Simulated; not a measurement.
Space group Pm-3m (No. 221). a = 3.927 Å, b = 3.927 Å, c = 3.927 Å, α = 90.00°, β = 90.00°, γ = 90.00°
| atom | site | symmetry | x | y | z |
| --- | --- | --- | --- | --- | --- |
| Mn | 1a | m-3m | 0.0000 | 0.0000 | 0.0000 |
| Pt | 3c | 4/mm.m | 0.0000 | 0.5000 | 0.5000 |

Equation of state of this MnPt3 structure (not necessarily the ground state), with shape and atoms relaxed at each volume where symmetry leaves them free. It has no gap at any of these volumes. Theory: DFT PBE, scalar-relativistic, plane waves, PAW.

Settings: cutoff 420 eV, Γ-centred mesh 12×12×12 on the computed 4-atom cell, Gaussian smearing of 0.10 eV; collinear spin.

```json
{"V (Å³/atom)": "13.320", "E − E(largest V) (meV/atom)": "109.65", "P (GPa)": "38.95"}
{"V (Å³/atom)": "13.774", "E − E(largest V) (meV/atom)": "17.54", "P (GPa)": "26.38"}
{"V (Å³/atom)": "14.228", "E − E(largest V) (meV/atom)": "-41.92", "P (GPa)": "15.91"}
{"V (Å³/atom)": "14.682", "E − E(largest V) (meV/atom)": "-74.23", "P (GPa)": "7.20"}
{"V (Å³/atom)": "15.136", "E − E(largest V) (meV/atom)": "-83.97", "P (GPa)": "-0.02"}
{"V (Å³/atom)": "15.590", "E − E(largest V) (meV/atom)": "-75.06", "P (GPa)": "-5.94"}
{"V (Å³/atom)": "16.044", "E − E(largest V) (meV/atom)": "-50.91", "P (GPa)": "-10.77"}
{"V (Å³/atom)": "16.650", "E − E(largest V) (meV/atom)": "0.00", "P (GPa)": "-15.82"}
```

**Question.** Fit a third-order Birch–Murnaghan equation to E(V).

**Answer.** V0 = 15.13 Å³/atom, B0 = 217 GPa, B0' = 5.4.

Spin-orbit coupling is left out, which matters for the bands of heavy elements. Only parallel moments were tried here.

Wall time of the runs with 4 atoms in the input, where recorded: PBE single point (7 runs), 33 to 42 s each; PBE cell relaxation, 2.5 min. They ran on one thread of Arm Neoverse V2. Launch command: `dft run input.yaml --threads 1 --pin off --max-ram 2560MiB --backend cpu --events-out ev --progress --plain --runs-dir out`. This isn't a like-for-like benchmark. The hosts were shared, and the program was a development build.
